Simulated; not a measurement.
A plane-wave DFT run (scalar-relativistic PAW potentials unless the input names others): input and command.

```yaml
crystal:
  lattice:
    - [3.8224838821, 0.0, 0.0]
    - [0.0, 3.8224838821, 0.0]
    - [0.0, 0.0, 5.3986859833]
  atoms:
    - { symbol: Ba, position: [0.5, 0.5, 0.5] }
    - { symbol: Sr, position: [0.0, 0.0, 0.0] }
    - { symbol: O, position: [0.5, 0.5, 0.0] }
    - { symbol: O, position: [0.0, 0.0, 0.5] }
basis:
  ecutwfc: 420
  ecutrho_ratio: 6
kpoints:
  mp_grid: { grid: [8, 8, 6] }
hamiltonian:
  xc: pbe
scf:
  occupations: { method: gaussian, width: 0.02 }
output:
  forces: true
  eigenvalues: true
  stress: true
```

```bash
dft run input.yaml --threads 1 --pin off --max-ram 2560MiB --backend cpu --events-out ev --progress --plain --runs-dir out
```

Abridged log:
```
Pseudopotentials: kind: paw
Pseudopotential: Ba, paw, valence charge 10, recommended cutoff 420 eV (normal)
Pseudopotential: Sr, paw, valence charge 10, recommended cutoff 420 eV (normal)
Pseudopotential: O, paw, valence charge 6, recommended cutoff 420 eV (normal)
Functional definition: PBE
Crystal: 4 atoms, lattice volume = 78.882 Å³
Basis set: ecut = 420 eV, 1523 PW (Γ), exchange–correlation on 64×64×90 points (8 copies of the dense FFT grid, shifted against one another)
Bands: 20, of which v1, the nominal top of the filled ones, is band 16 counted from 1 (15 counted from 0)
Symmetry: 16 space group operations
Space group: P4/mmm (ITA 123), of the structure as read, at distance tolerance 4.3e-5 Å
k-points: 60 of 384
Initial density: superposition of atomic densities (neutral atoms: chi_scale 0, normalization atom), corrected by the library's trained network
Initial wavefunctions: pseudopotential atomic-orbital guess
Functional: x = pbe(κ = 0.804, μ = 0.21951497), c = pbe(β = 0.06672455)
SCF iter   1: F=—  HF=-10633.995841 eV  |F-HF|=—  |Δ(HF+E_count)|=         —  Δρ=1.24e-3  dr2=2.32e-3  ethr=1.77e-3  ⟨swp⟩=9.5  Hψ=7792  notcnv=0
SCF iter   2: F=—  HF=-10633.996259 eV  |F-HF|=—  |Δ(HF+E_count)|=   4.18e-4  Δρ=7.64e-4  dr2=5.89e-4  ethr=7.25e-6  ⟨swp⟩=2.9  Hψ=3062  notcnv=0
SCF iter   3: F=—  HF=-10633.996234 eV  |F-HF|=—  |Δ(HF+E_count)|=   2.46e-5  Δρ=4.14e-4  dr2=2.39e-4  ethr=1.84e-6  ⟨swp⟩=2.1  Hψ=1756  notcnv=0
SCF iter   4: F=—  HF=-10633.996197 eV  |F-HF|=—  |Δ(HF+E_count)|=   3.73e-5  Δρ=1.13e-4  dr2=3.30e-5  ethr=7.46e-7  ⟨swp⟩=2.3  Hψ=1726  notcnv=0
SCF iter   5: F=—  HF=-10633.996286 eV  |F-HF|=—  |Δ(HF+E_count)|=   8.90e-5  Δρ=6.01e-5  dr2=3.07e-6  ethr=1.03e-7  ⟨swp⟩=2.3  Hψ=1885  notcnv=0
SCF iter   6: F=—  HF=-10633.996288 eV  |F-HF|=—  |Δ(HF+E_count)|=   1.75e-6  Δρ=5.24e-5  dr2=1.75e-6  ethr=9.59e-9  ⟨swp⟩=2.0  Hψ=2036  notcnv=0
SCF iter   7: F=-10633.996288 eV  HF=-10633.996288 eV  |F-HF|=1.64e-8  |Δ(HF+E_count)|=   2.74e-7  Δρ=6.63e-6  dr2=2.51e-8  ethr=3.13e-10  ⟨swp⟩=5.5  Hψ=6720  notcnv=0
SCF 1 converged in 7 iterations: F = -10633.996288 eV  dr2 = 2.51e-8
SCF converged after 7 iterations
Free energy (F): -10633.996288 eV
Harris-Foulkes:  -10633.996288 eV  (|F-HF|=1.64e-8)
Internal energy: -10633.996288 eV  (E = F + TS)
E sigma→0 (E₀):  -10633.996288 eV
Fermi energy:    9.436928 eV
--- Forces (eV/Å), atoms counted from 1 ---
  atom   1  Ba     0.00000000     0.00000000     0.00000000
  atom   2  Sr     0.00000000     0.00000000     0.00000000
  atom   3  O      0.00000000     0.00000000     0.00000000
  atom   4  O      0.00000000     0.00000000     0.00000000
--- Stress (GPa, compression-positive) ---
       -0.001721       0.000000       0.000000
        0.000000      -0.001721       0.000000
        0.000000       0.000000      -0.003474
  P = ⅓ Tr σ = -0.0023 GPa (-0.023 kbar)
```

Apart from outputs, empty bands and the relaxation, which only the reference makes, the input differs from a reference run on usual settings in basis.ecutrho_ratio: not typed → 6. The reference, at the same geometry, ended its own course with pressure 0.00 GPa, largest force 0.000 eV/Å, gap on the mesh 2.29 eV. This run converged in 7 SCF iterations with an energy at zero smearing within 0.01 meV/atom of the reference's, pressure 0.00 GPa, largest force 0.000 eV/Å, gap on the mesh 2.29 eV.

The run took 5.2 s on 1 thread of Arm Neoverse V2, with other jobs on the host, peak memory 0.39 GiB.